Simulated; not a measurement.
**SrHfO3: further runs on the relaxed cell**

One table from this session's results is given with a row withheld; the runs are named, their logs left out.

Program: an electronic-structure code. Level of theory: DFT PBE, scalar-relativistic, plane waves, PAW. These are calculated values, not measurements.

1 further run of the same task is left out (set aside as unsound or not needed).

### The structure to begin with

It takes space group Pm-3m (No. 221, cubic). Conventional cell: a = 4.150 Å, b = 4.150 Å, c = 4.150 Å, α = 90.00°, β = 90.00°, γ = 90.00°. Sr (site symmetry m-3m) has 12 O at 2.93 Å as nearest neighbours. Around Hf (site symmetry m-3m) lie 6 O at 2.08 Å. Around O (site symmetry 4/mmm) lie 2 Hf at 2.08 Å and 4 Sr at 2.93 Å.

Coordinates:

```cif
data_structure
_symmetry_space_group_name_H-M 'P 1'
_symmetry_Int_Tables_number 1
_cell_length_a 4.1503
_cell_length_b 4.1503
_cell_length_c 4.1503
_cell_angle_alpha 90.000
_cell_angle_beta 90.000
_cell_angle_gamma 90.000
_cell_volume 71.49
loop_
_atom_site_label
_atom_site_type_symbol
_atom_site_fract_x
_atom_site_fract_y
_atom_site_fract_z
_atom_site_occupancy
Sr1 Sr 0.50000 0.50000 0.50000 1
Hf1 Hf 0.00000 0.00000 0.00000 1
O1 O 0.50000 0.00000 0.00000 1
O2 O 0.00000 0.50000 0.00000 1
O3 O 0.00000 0.00000 0.50000 1
```

This cell was relaxed beforehand with the same method: volume 14.30 Å³/atom, gap on the mesh 3.77 eV.

The first run:

input.yaml

```yaml
crystal:
  lattice:
    - [4.1503266781, 0.0, 0.0]
    - [0.0, 4.1503266781, 0.0]
    - [0.0, 0.0, 4.1503266781]
  atoms:
    - { symbol: Sr, position: [0.5, 0.5, 0.5] }
    - { symbol: Hf, position: [0.0, 0.0, 0.0] }
    - { symbol: O, position: [0.5, 0.0, 0.0] }
    - { symbol: O, position: [0.0, 0.5, 0.0] }
    - { symbol: O, position: [0.0, 0.0, 0.5] }
basis:
  ecutwfc: 420
kpoints:
  mp_grid: { grid: [6, 6, 6] }
  band_path:
    path:
      - [[0.0, 0.0, 0.0], [0.0, 0.5, 0.0], [0.5, 0.5, 0.0], [0.0, 0.0, 0.0], [0.5, 0.5, 0.5], [0.0, 0.5, 0.0]]
      - [[0.5, 0.5, 0.5], [0.5, 0.5, 0.0]]
    npoints: 14
hamiltonian:
  xc: pbe
scf:
  occupations: { method: gaussian, width: 0.02 }
  n_extra_bands: 12
output:
  forces: true
  stress: true
  eigenvalues: true
  populations: true
  dos: { projected: true, de: 0.02, nscf_kmesh: { grid: [9, 9, 9] } }
  bader: true
  write_density: true
  write_potential: true
  elf: true
  volumetric_format: npy
```

On the command line:

```console
dft run input.yaml --threads 1 --pin off --max-ram 2560MiB --backend cpu --events-out ev --progress --plain --runs-dir out
```

Steps of the session up to this table: Bands, states and charges; Seeking the band edges over the whole zone; Eigenvalues a small step from each edge; The cell as listed, for comparison; Point at V/V0 = 0.97; Point at V/V0 = 1.03; Volume × 0.94; Volume × 1.06; The cell scaled to 0.91 of its volume; The cell scaled to 1.10 of its volume; Volume × 0.88.

One table of the session follows, with a row left open; its other results are not shown here.

It belongs to the step «Fit of the equation of state». 

| volume (Å³/atom) | energy above the lowest point (meV/atom) | pressure (GPa) | gap on the mesh (eV) |
| --- | --- | --- | --- |
| 12.582 | 127.9 | 26.75 | 3.96 |
| 13.011 | ? | ? | ? |
| 13.440 | 28.5 | 11.24 | 3.89 |
| 13.869 | 6.8 | 5.18 | 3.83 |
| 14.298 | 0.0 | 0.01 | 3.77 |
| 14.727 | 6.0 | -4.39 | 3.71 |
| 15.156 | 23.0 | -8.14 | 3.65 |
| 15.728 | 59.7 | -12.30 | 3.57 |

Estimate the missing values for volume (Å³/atom) = 13.011.

Worked estimate for «energy above the lowest point (meV/atom)». A straight line through the neighbours (12.582, 127.9) and (13.440, 28.5) gives 127.9 + (28.5 − 127.9) × (13.011 − 12.582) / (13.440 − 12.582) = 78.2; a parabola fitted to 3 rows on both sides gives 68.9.

As computed: energy above the lowest point (meV/atom): 67.9; pressure (GPa): 18.37; gap on the mesh (eV): 3.94. In «energy above the lowest point (meV/atom)» the line misses by +10.3 and the parabola by +1.0.

Timing: 12 of the runs behind this (inputs of 5 atoms) took 5.5 to 67 s of wall time each (median 7.3 s), on one thread of Arm Neoverse N1. Of these: PBE single point (9 runs), 5.5 to 67 s each; PBE cell relaxation, 43 s. Each time covers all that its run computed. The hosts were shared with other jobs. The program was a development build.
